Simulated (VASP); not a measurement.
SiO2:

```
Si O
1.0
     5.06052    0.00000    0.00000
    -2.53026    4.38254    0.00000
     0.00000    0.00000    5.54135
Si O
3 6
Cartesian
  2.5303 0.0000 0.0000
  1.2651 2.1913 3.6942
  -1.2651 2.1913 1.8471
  -0.9468 3.4683 0.9236
  0.0000 1.8284 2.7707
  1.5835 0.9142 4.6178
  3.4770 0.9142 0.9236
  2.5303 2.5541 2.7707
  0.9468 3.4683 4.6178
```

The cell comes from a database or a generator and needn't be the stable form of this composition.

```yaml
Program: VASP 6.6.1
Task: relaxation of cell and atoms
Functional: rev-vdW-DF2
Potentials_or_basis: VASP PAW PBE potentials, release 64 (Si, O)
Cutoff: 600 eV
k_mesh: 5 × 5 × 4
Occupations: fermi-dirac, width 0.05 eV
Spin: no spin polarisation
```

At the start: pressure 3.6 GPa; volume 13.66 Å³/atom.

How do energy, volume and symmetry change on relaxing?

Over 10 steps the energy falls by 3.3 meV/atom and the volume is 13.87 Å³/atom (+1.6 %); space group P6_422 (No. 181, to 0.05 Å).

The path:
```tsv
step	energy change (eV)	largest force (eV/Å)	pressure (GPa)	volume (Å³)
1	0.0000	0.2420	3.57	122.90
2	0.0237	0.2026	-4.68	128.39
3	-0.0286	0.0472	-0.12	125.19
4	-0.0286	0.0507	-0.04	125.15
5	-0.0291	0.0356	-0.02	125.04
6	-0.0296	0.0106	0.03	124.86
7	-0.0296	0.0019	0.05	124.80
8	-0.0296	0.0052	-0.09	124.89
9	-0.0297	0.0019	-0.04	124.85
10	-0.0297	0.0011	-0.02	124.84
```

Final structure:
```
Si O
1.0
     5.08507    0.00000    0.00000
    -2.54253    4.40380    0.00000
     0.00000    0.00000    5.57480
Si O
3 6
Cartesian
  0.0000 4.4038 5.5748
  1.2713 2.2019 3.7165
  -1.2713 2.2019 1.8583
  -0.9617 3.4911 0.9291
  0.0000 1.8254 2.7874
  1.5809 0.9127 4.6457
  3.5042 0.9127 0.9291
  2.5425 2.5784 2.7874
  0.9617 3.4911 4.6457
```

Caveat: the PAW data sets were made with another functional, which shifts forces and pressure a little.

Run time: the rev-vdW-DF2 cell relaxation behind this (9 atoms in its input) needed 19 min on one MPI rank of Intel Xeon Platinum 8488C (Sapphire Rapids). Launch command: `mpirun -np 1 vasp_std > vasp.out`. The host was shared with other jobs.
